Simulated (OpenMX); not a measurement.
# BeTe: equation of state with PBE

The system is BeTe.

```
Te Be
1.0
     0.00000    2.77000    2.77000
     2.77000    0.00000    2.77000
     2.77000    2.77000    0.00000
Te Be
1 1
Direct
  0.75000 0.75000 0.75000
  0.00000 0.00000 0.00000
```

```
Program                           : OpenMX 3.8.5
Task                              : equation of state
Functional                        : PBE
Potentials or basis               : OpenMX 2013 PBE set, Te7.0-s3p3d2f1, Be7.0-s3p2d1, fixed grid of 42 × 42 × 42 points
k mesh                            : 9 × 9 × 9
Occupations                       : fermi-dirac, width 0.05 eV
Spin                              : no spin polarisation
Mixing scheme                     : rmm-diisk
SCF threshold                     : 1e-08 Ha
Solver                            : band
Grid points, held for all volumes : 42 × 42 × 42
```

```json
{
  "Equilibrium volume": "23.06 Å³/atom (rough: see the caveat)",
  "Bulk modulus": "55 GPa (rough)"
}
```

Energy against volume, from the lowest point:
```
volume (Å³/atom)  energy (meV/atom)
          19.979              86.04
          20.404              61.24
          20.829              41.20
          21.254              25.32
          21.679              13.43
          22.104               5.10
          22.529               0.00
```

Caveat: the minimum lies near or beyond the end of the volumes run; volumes in these bases differ from converged ones by about 1 %, for some elements by several; the basis of atomic orbitals isn't converged, which shifts pressures, moduli and gaps. The run has no spin-orbit coupling, so splittings on Te are missing.
